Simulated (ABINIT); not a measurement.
Crystal: TaN.

```xyz
2
Lattice="0.0000 2.1790 2.1790 2.1790 0.0000 2.1790 2.1790 2.1790 0.0000" Properties=species:S:1:pos:R:3 pbc="T T T"
Ta    2.1790    2.1790    2.1790
N     0.0000    0.0000    0.0000
```

| Quantity | Value |
| --- | --- |
| Program | ABINIT 10.8.3 (patched build) |
| Task | single point |
| Functional | PBE |
| Potentials or basis | JTH PAW PBE v2.0 |
| Cutoff | 707 eV |
| k mesh | 10 × 10 × 10 |
| Occupations | fermi-dirac, width 0.05 eV |
| Spin | no spin polarisation |

On this cell: pressure 14.3 GPa; largest force zero by symmetry; band gap on the k mesh none (metal or under the smearing width).

The same run follows on a disturbed copy (atoms moved at random, drawn with an rms of 0.05 Å):

```xyz
2
Lattice="0.0000 2.1790 2.1790 2.1790 0.0000 2.1790 2.1790 2.1790 0.0000" Properties=species:S:1:pos:R:3 pbc="T T T"
Ta    2.2481    2.1748    2.1581
N     0.0021    0.0286    0.0338
```

What changes?

The energy (extrapolated to zero smearing) moves by +20.1 meV/atom; pressure 15.9 GPa; largest force 0.906 eV/Å; band gap on the k mesh none (metal or under the smearing width).

Forces in eV/Å, atoms in the order of the input:
```
Ta  -0.654  0.321  0.539
N    0.654 -0.321 -0.539
```

Stress tensor (GPa, compression positive):
```
16.61  0.24  0.40
 0.24 15.05 -0.17
 0.40 -0.17 15.94
```

Timing: of two timed runs behind this (PBE single point; inputs of 2 atoms), the shorter took 32 s of wall time and the longer 5.3 min, on one thread of Arm Neoverse V2. Launch command: `abinit run.abi > log 2>&1`. The hosts were shared with other jobs.
